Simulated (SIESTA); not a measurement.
Hf3Ge under changes of volume

One of the cells (20.337 Å³/atom); the others are scaled copies at fixed shape and fractional positions:

```xyz
4
Lattice="-2.0940 2.0940 4.6381 2.0940 -2.0940 4.6381 2.0940 2.0940 -4.6381" Properties=species:S:1:pos:R:3 pbc="T T T"
Hf    0.0000    0.0000    4.6381
Hf    2.0940    0.0000    2.3190
Hf    0.0000    2.0940    2.3190
Ge    0.0000    0.0000    0.0000
```

The cell comes from a database or a generator and needn't be the stable form of this composition.

```yaml
Program: SIESTA 5.4.2
Functional: LDA
Potentials_or_basis: PseudoDojo 0.4 standard (LDA files)
Basis: DZP (energy shift 0.003 Ry; two zetas on semicore shells)
Grid_cutoff: 800 Ry
Energy_shift: 0.003 Ry
k_mesh: 9 × 9 × 9
Occupations: fermi-dirac, width 0.05 eV
Spin: no spin polarisation
```

```tsv
volume (Å³/atom)	energy over the lowest point (meV/atom)	pressure (GPa)
19.116	0.00	-1.1
19.523	6.13	-3.7
19.930	18.51	-6.0
20.337	36.52	-8.1
20.743	59.56	-10.0
21.150	87.11	-11.7
21.557	?	?
```

Task: What does the run at 21.557 Å³/atom give?

Result: Energy over the lowest point 118.73 meV/atom; pressure -13.2 GPa.

Worked out: A Birch-Murnaghan fit of order 3 (a polynomial in V^(-2/3)) to the other rows has its minimum at 18.96 Å³/atom, just outside them, with B0 = V·E''(V) = 134 GPa and B' = 4.1 at fixed shape and positions, which overstates the stiffness. It gives 118.74 meV/atom at 21.557 Å³/atom, against the run's 118.73, and -dE/dV = -13.2 GPa, against -13.2.

Energies are extrapolated to zero smearing.

Caveats: short orbitals over semicore shells can move pressures by several GPa; the basis of atomic orbitals isn't converged, which shifts pressures, moduli and gaps.

Run times: 7 timed runs behind this (LDA single point; inputs of 4 atoms) took 3 to 4.3 min of wall time each (median 3.5 min), on one thread of Arm Neoverse V2. Launch command of the longest: `siesta < Hf3Ge.fdf > Hf3Ge.out 2>&1`. The hosts were shared with other jobs, which can slow a run.
